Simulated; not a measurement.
VCoNiPd:

```xyz
4
Lattice="1.3167 0.7602 8.4183 -1.3167 0.7602 8.4183 0.0000 -1.5204 8.4183" Properties=species:S:1:pos:R:3 pbc="T T T"
Pd    0.0000    0.0000   12.6324
Ni    0.0000    0.0000    6.4288
Co    0.0000    0.0000   25.2395
V     0.0000    0.0000   18.8369
```

The cell comes from a database or a generator and needn't be the stable form of this composition.

* Program: an electronic-structure code
* Task: single point
* Functional: PBE
* Potentials or basis: built-in PAW
* Cutoff: 420 eV (not typed: the program's choice for these potentials)
* k mesh: 12 × 12 × 12
* Occupations: fermi-dirac, width 0.05 eV
* Spin: collinear spin, ferromagnetic start
* Starting moments: [0.0, 1.0, 2.0, 2.0] μB

On this cell: pressure 0.1 GPa; largest force 0.059 eV/Å; net moment 1.30 μB per cell; site moments Pd +0.01; Ni +0.59; Co +1.10; V -0.25 μB; band gap on the k mesh none (metal or under the smearing width).

The same run follows on a disturbed copy (atoms moved at random, drawn with an rms of 0.05 Å):

```
Pd Ni Co V
1.0
     1.31667    0.76018    8.41834
    -1.31667    0.76018    8.41834
     0.00000   -1.52035    8.41834
Pd Ni Co V
1 1 1 1
Direct
  0.48918 0.51297 0.49929
  0.27202 0.25061 0.24623
  0.02211 0.99066 0.98173
  0.75453 0.73473 0.74857
```

Task: What does the disturbed cell give?

Result: The energy (extrapolated to zero smearing) moves by +4.7 meV/atom; pressure 0.6 GPa; largest force 0.435 eV/Å; net moment 1.46 μB per cell; site moments Pd +0.01; Ni +0.63; Co +1.20; V -0.24 μB; band gap on the k mesh none (metal or under the smearing width).

Forces in eV/Å, atoms in the order of the input:
```
Pd   0.101  0.007  0.026
Ni  -0.019 -0.005 -0.434
Co  -0.020 -0.013  0.411
V   -0.061  0.011 -0.003
```

Stress tensor (GPa, compression positive):
```
 0.44  0.06  0.09
 0.06  0.53 -0.20
 0.09 -0.20  0.71
```

Caveats: the starting moments weren't kept.

Time and hardware: of two timed runs behind this (PBE single point; inputs of 4 atoms), the shorter took 54 s of wall time and the longer 3 min, on 2 threads of Intel Xeon Gold 6455B (Sapphire Rapids). Launch command: `dft run input.yaml --threads 2 --pin off --max-ram 5120MiB --backend cpu --events-out ev --progress --plain --runs-dir out`. The hosts were shared, and the program was a development build.
